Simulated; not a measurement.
# IrO2: relaxation of cell and atoms with LDA

Crystal: IrO2.

```
Ir O
1.0
     4.90337    0.00000    0.00000
     0.00000    4.90337    0.00000
     0.00000    0.00000    4.90337
Ir O
4 8
Direct
  0.00000 0.00000 0.00000
  0.00000 0.50000 0.50000
  0.50000 0.00000 0.50000
  0.50000 0.50000 0.00000
  0.34987 0.34987 0.34987
  0.65013 0.84987 0.15013
  0.15013 0.65013 0.84987
  0.84987 0.15013 0.65013
  0.65013 0.65013 0.65013
  0.34987 0.15013 0.84987
  0.84987 0.34987 0.15013
  0.15013 0.84987 0.34987
```

Measurements of this composition are mostly on another form, of space group No. 136.

* Program: an electronic-structure code
* Task: relaxation of cell and atoms
* Functional: LDA
* Potentials or basis: built-in PAW
* Cutoff: 420 eV (not typed: the program's choice for these potentials)
* k mesh: 5 × 5 × 5
* Occupations: fermi-dirac, width 0.05 eV
* Spin: no spin polarisation

| Quantity | Value |
| --- | --- |
| Relaxed volume | 9.37 Å³/atom |
| Relaxed cell | a = 4.826 Å, b = 4.826 Å, c = 4.826 Å, α = 90.00°, β = 90.00°, γ = 90.00° |
| Space group after relaxing (to 0.05 Å) | Pa-3 (No. 205) |
| Energy gained by relaxing | 22.9 meV/atom |
| Ionic steps | 7 |
| Pressure after relaxing | 0.0 GPa |
| Band gap on the k mesh | none (metal or under the smearing width) |

The path:
| step | energy change (eV) | largest force (eV/Å) | volume (Å³) |
| --- | --- | --- | --- |
| 1 | 0.0000 | 0.1099 | 117.89 |
| 2 | -0.3060 | 0.0337 | 112.22 |
| 3 | -0.3051 | 0.0040 | 112.59 |
| 4 | -0.3053 | 0.0000 | 112.57 |
| 5 | -0.2741 | 0.0004 | 112.57 |
| 6 | -0.2753 | 0.0000 | 112.43 |
| 7 | -0.2748 | 0.0000 | 112.43 |

Final structure:
```
Ir O
1.0
     4.82646    0.00000    0.00000
     0.00000    4.82646    0.00000
     0.00000    0.00000    4.82646
Ir O
4 8
Direct
  0.00000 0.00000 0.00000
  0.00000 0.50000 0.50000
  0.50000 0.00000 0.50000
  0.50000 0.50000 0.00000
  0.34969 0.34969 0.34969
  0.65031 0.84969 0.15031
  0.15031 0.65031 0.84969
  0.84969 0.15031 0.65031
  0.65031 0.65031 0.65031
  0.34969 0.15031 0.84969
  0.84969 0.34969 0.15031
  0.15031 0.84969 0.34969
```

Levels at points of the mesh, in eV from the Fermi level:
```
           k point  band 55  band 56  band 57  band 58  band 59  band 60  band 61  band 62
(0.00, 0.00, 0.00)    -2.02    -2.02    -1.35     0.16     0.16     0.16     1.35     1.35
```

Run time: 6.6 s on 4 threads of Intel(R) Xeon(R) 6975P-C (Granite Rapids), with other jobs on the host, peak memory 0.54 GiB.

Caveat: the plane-wave basis is chosen anew once the cell has moved, so the energies of steps on either side of that aren't comparable; the pressure holds a Pulay correction of +1.2 GPa for the finite cutoff; the PAW data sets come from PBE, with cores solved anew for the run's functional, which leaves a small shift of forces and pressure. Spin-orbit coupling is left out, which matters for the levels of Ir.
